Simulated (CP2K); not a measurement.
## HgI: one setting at a time in CP2K

Simulated with CP2K 2026.2. This is a test of settings. The cell began as a measured structure and was relaxed with r2SCAN+rVV10 in plane waves (unnamed code). All runs are without spin polarisation.

The symmetry is I4/mmm (No. 139, tetragonal); conventional cell a = 4.890 Å, c = 11.753 Å, 35.13 Å³ an atom. Hg is surrounded by 1 Hg at 2.61 Å and 1 I at 2.77 Å; I is surrounded by 1 Hg at 2.77 Å.

The base run uses PBE in the DZVP-MOLOPT-SR basis.

```
&GLOBAL
 PROJECT run
 RUN_TYPE ENERGY_FORCE
 PRINT_LEVEL LOW
&END GLOBAL
&FORCE_EVAL
 METHOD QS
 STRESS_TENSOR ANALYTICAL
 &DFT
  BASIS_SET_FILE_NAME BASIS_MOLOPT
  POTENTIAL_FILE_NAME GTH_POTENTIALS
  &QS
   EXTRAPOLATION USE_GUESS
  &END QS
  &MGRID
   CUTOFF 350
   REL_CUTOFF 50
  &END MGRID
  &XC
   &XC_FUNCTIONAL PBE
   &END XC_FUNCTIONAL
  &END XC
  &KPOINTS
   SCHEME MONKHORST-PACK 5 5 5
   SYMMETRY F
   FULL_GRID F
  &END KPOINTS
  &SCF
   ADDED_MOS 10
   EPS_SCF 1e-6
   MAX_SCF 80
   &DIAGONALIZATION
   &END DIAGONALIZATION
   &MIXING
    METHOD BROYDEN_MIXING
    ALPHA 0.3
   &END MIXING
   &SMEAR
    METHOD FERMI_DIRAC
    ELECTRONIC_TEMPERATURE [K] 232
   &END SMEAR
   &PRINT
    &ITERATION_INFO
    &END ITERATION_INFO
   &END PRINT
  &END SCF
  &PRINT
   &BAND_STRUCTURE
    FILE_NAME bands.bs
    ADDED_MOS 6
    &KPOINT_SET
     UNITS B_VECTOR
     SPECIAL_POINT 0.00000000 0.00000000 0.00000000
     NPOINTS 0
    &END KPOINT_SET
    &KPOINT_SET
     UNITS B_VECTOR
     SPECIAL_POINT 0.00000000 0.00000000 0.50000000
     NPOINTS 0
    &END KPOINT_SET
    &KPOINT_SET
     UNITS B_VECTOR
     SPECIAL_POINT 0.25000000 0.25000000 0.25000000
     NPOINTS 0
    &END KPOINT_SET
    &KPOINT_SET
     UNITS B_VECTOR
     SPECIAL_POINT 0.00000000 0.50000000 0.00000000
     NPOINTS 0
    &END KPOINT_SET
    &KPOINT_SET
     UNITS B_VECTOR
     SPECIAL_POINT 0.50000000 0.50000000 -0.50000000
     NPOINTS 0
    &END KPOINT_SET
    &KPOINT_SET
     UNITS B_VECTOR
     SPECIAL_POINT 0.29328099 0.70671901 -0.29328099
     NPOINTS 0
    &END KPOINT_SET
    &KPOINT_SET
     UNITS B_VECTOR
     SPECIAL_POINT -0.29328099 0.29328099 0.29328099
     NPOINTS 0
    &END KPOINT_SET
    &KPOINT_SET
     UNITS B_VECTOR
     SPECIAL_POINT -0.08656198 0.08656198 0.50000000
     NPOINTS 0
    &END KPOINT_SET
    &KPOINT_SET
     UNITS B_VECTOR
     SPECIAL_POINT 0.50000000 0.50000000 -0.08656198
     NPOINTS 0
    &END KPOINT_SET
    &KPOINT_SET
     UNITS B_VECTOR
     SPECIAL_POINT 0.19531200 -0.19791700 0.19791700
     NPOINTS 0
    &END KPOINT_SET
    &KPOINT_SET
     UNITS B_VECTOR
     SPECIAL_POINT 0.31250000 0.31250000 -0.31250000
     NPOINTS 0
    &END KPOINT_SET
    &KPOINT_SET
     UNITS B_VECTOR
     SPECIAL_POINT 0.30000000 0.30000000 -0.30000000
     NPOINTS 0
    &END KPOINT_SET
   &END BAND_STRUCTURE
  &END PRINT
 &END DFT
 &SUBSYS
  &CELL
   A 6.81821425 0.00000000 0.00000000
   B 3.31099617 5.96031458 0.00000000
   C -5.06460521 -2.98015729 3.45781465
  &END CELL
  &COORD
   SCALED
   Hg 0.11114986 0.11114986 -0.00000000
   Hg 0.88885014 0.88885014 -0.00000000
   I 0.34669471 0.34669471 0.00000000
   I 0.65330529 0.65330529 0.00000000
  &END COORD
  &KIND Hg
   BASIS_SET DZVP-MOLOPT-SR-GTH
   POTENTIAL GTH-PBE
  &END KIND
  &KIND I
   BASIS_SET DZVP-MOLOPT-SR-GTH
   POTENTIAL GTH-PBE
  &END KIND
 &END SUBSYS
 &PRINT
  &STRESS_TENSOR
  &END STRESS_TENSOR
  &FORCES
  &END FORCES
 &END PRINT
&END FORCE_EVAL
```

Command: `cp2k.psmp -i run.inp`. It took 23 s on 2 threads of Arm Neoverse V1, on a shared host, peak memory 0.47 GiB.

It converged with a gap of 1.33 eV and a pressure of 2.61 GPa (positive in compression). Pressures on CP2K's grid carry noise of some tenths of a GPa.

Each further run moved one setting: KPOINTS (Monkhorst-Pack mesh); XC_FUNCTIONAL (functional, with the PBE potentials kept); ALPHA (mixing weight). Changes are from the base run, which isn't itself converged in every setting; energies of another Hamiltonian, functional, basis or charge aren't compared, and those at a high electronic temperature are mostly its entropy term. CP2K's gap is over the listed points.

```
                      setting  how it ended  gap change (eV)  energy change (meV/atom)  pressure change (GPa)  time (s)
              KPOINTS = 4x4x4     converged             0.00                       0.4                  -0.01        21
         XC_FUNCTIONAL = OLYP     converged             0.11                         –                   2.04        23
         XC_FUNCTIONAL = BLYP     converged             0.02                         –                   2.81        21
                  ALPHA = 0.6     converged             0.00                       0.0                   0.00        19
           XC_FUNCTIONAL = BP     converged            -0.02                         –                   0.27        23
ALPHA = 1.5 (poor on purpose)     converged             0.00                       0.0                   0.00        22
```

KPOINTS = 4x4x4 changes nothing that matters here. ALPHA = 0.6 changes nothing that matters here. ALPHA = 1.5 changes nothing that matters here.

Spin-orbit coupling is left out; in compounds of Pb, Bi, Tl or Hg it can lower a gap by up to about 1 eV, split its edges or invert the bands.
